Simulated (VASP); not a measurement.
Wanted: the native input for a VASP 6.6.1 run.

| Item | Value |
| --- | --- |
| Task | relaxation of cell and atoms |
| Functional | PBEsol |
| Potentials or basis | VASP PAW PBE potentials, release 64 (Al, Nb_sv, C) |
| Cutoff | 600 eV |
| k mesh | 15 × 15 × 3 |
| Occupations | methfessel-paxton, width 0.1 eV |
| Spin | no spin polarisation |
| Further INCAR settings | ALGO = Normal; EDIFF = 1e-06; IBRION = 2; EDIFFG = -0.01; NSW = 90; ISIF = 3 |

The structure of Nb2AlC lies in POSCAR:

```
Nb2AlC
1.0
    3.1225695162      0.0000000000      0.0000000000
   -1.5612847581      2.7042245261      0.0000000000
    0.0000000000      0.0000000000     13.9380655300
Al Nb C
2 4 2
Direct
    0.3333333300      0.6666666700      0.7500000000
    0.6666666700      0.3333333300      0.2500000000
    0.3333333300      0.6666666700      0.0897486000
    0.6666666700      0.3333333300      0.5897486000
    0.6666666700      0.3333333300      0.9102514000
    0.3333333300      0.6666666700      0.4102514000
    0.0000000000      0.0000000000      0.0000000000
    0.0000000000      0.0000000000      0.5000000000
```

The cell is a database's computed one.

These files were run (other wordings do the same):

INCAR

```
PREC = Accurate
ENCUT = 600
EDIFF = 1E-6
ISMEAR = 1
SIGMA = 0.1
LREAL = False
LASPH = True
NELM = 80
ALGO = Normal
ISIF = 3
LWAVE = False
LCHARG = False
GGA = PS
IBRION = 2
NSW = 90
EDIFFG = -0.01
KPAR = 2
```

KPOINTS

```
regular mesh
0
Gamma
  15 15 3
```

Potentials or basis: VASP PAW PBE potentials, release 64 (Al, Nb_sv, C).

Run with:

```console
$ cat potpaw_PBE.64/Al/POTCAR potpaw_PBE.64/Nb_sv/POTCAR potpaw_PBE.64/C/POTCAR > POTCAR
$ mpirun -np 2 vasp_std > vasp.out
```

It gave:

```
Relaxed volume                         : 14.30 Å³/atom
Relaxed cell                           : a = 3.089 Å, b = 3.089 Å, c = 13.844 Å, α = 90.00°, β = 90.00°, γ = 120.00°
Space group after relaxing (to 0.05 Å) : P6_3/mmc (No. 194)
Energy gained by relaxing              : 9.7 meV/atom
Ionic steps                            : 10
Pressure after relaxing                : 0.0 GPa
Largest force after relaxing           : 0.004 eV/Å
Band gap on the k mesh                 : none (metal or under the smearing width)
```

Caveat: the PAW data sets were made with another functional, which shifts forces and pressure a little.

It took 31 min on 2 MPI ranks on Intel(R) Xeon(R) Platinum 8375C CPU @ 2.90GHz (Ice Lake), on a shared host, peak memory 0.47 GiB a rank.
